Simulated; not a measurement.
**Gradients around a point defect in BeSe with oxygen replacing Se**

Defect: oxygen replacing Se, neutral cell, 54 atoms; a supercell of BeSe (zinc blende type, F-43m) built from a computed structure from the Materials Project (it need not be an observed phase), with the ions relaxed around the defect (PBE).

Space group F-43m (No. 216); a = 15.5038 Å.

```
site  Wyckoff  site symmetry       x       y       z
 Be1       4a           -43m  0.0000  0.0000  0.0000
 Be2      48h            ..m  0.1663  0.9993  0.1663
 Be5      16e            .3m  0.3180  0.8180  0.1820
 Be9      16e            .3m  0.6671  0.6671  0.3329
Be15      24f           2.mm  0.5000  0.6663  0.5000
   O       4d           -43m  0.2500  0.7500  0.2500
Se29      48h            ..m  0.4132  0.7501  0.4132
Se32      16e            .3m  0.5835  0.5835  0.4165
Se36      16e            .3m  0.9167  0.4167  0.5833
Se42      24g           2.mm  0.7500  0.4170  0.7500
```

One atom of each set is listed; the run and its k-mesh use a cell of 54 atoms with edges of 10.96, 10.96, 10.96 Å.

All values are calculated (DFT, PBE, plane waves and PAW, scalar-relativistic, 420 eV cutoff, Γ-centred 2×2×2 k-points, Fermi–Dirac smearing 0.01 eV), not measured.

Conventions: |V_zz| ≥ |V_yy| ≥ |V_xx|, η = (V_xx − V_yy)/V_zz, C_Q = eQV_zz/h.

Moments used: Q(17O) = -25.58 mb; Q(9Be) = 52.88 mb. A dash for C_Q marks nuclei without such a moment.

**Question.** What gradients do the nuclei at and around the defect feel?

**Answer.** The run is not spin-polarised.

```tsv
site	atoms alike	distance (Å)	to the next image (Å)	V_zz (10²¹ V/m²)	η	C_Q (MHz)
O	1	0.00	10.96	0.00	–	0
Be5	4	1.83	9.53	-0.14	0.00	-0.178
Se29	12	3.58	7.38	6.31	0.29	–
Be2	12	4.28	7.64	0.027	0.71	0.035
Se42	6	5.16	8.17	-0.14	0.27	–
Be15	6	5.63	5.63	-0.097	0.10	-0.124
Se36	4	6.33	6.33	-0.46	0.00	–
Se32	4	6.33	6.33	-0.59	0.00	–
Be1	1	6.71	6.71	0.00	–	0
Be9	4	6.72	6.72	0.033	0.00	0.043
```

In the pure host every site is cubic and has no gradient, so all of these come from the defect and its images; values under about 0.05 can also be noise of the relaxation.

The impurity has 4 Be at 1.83 Å.

The defect repeats with the cell of 54 atoms, so it feels its images. Be15, Se36, Se32, Be1 and Be9 lie about as near to a second image as to the first, so V_zz and η there (zeros too) aren't those beside a lone defect. The relaxation keeps the site symmetry -43m of the start, so the impurity can't leave its site; a start off the site could end lower.

The run behind this (54 atoms in its input) took 4.3 min (wall time) on one thread of Arm Neoverse V2. Launch command: `dft run input.yaml --threads 1 --pin off --max-ram 3072MiB --backend cpu --events-out ev --progress --plain --runs-dir out`. The machine was shared with other jobs. The program was a development build.
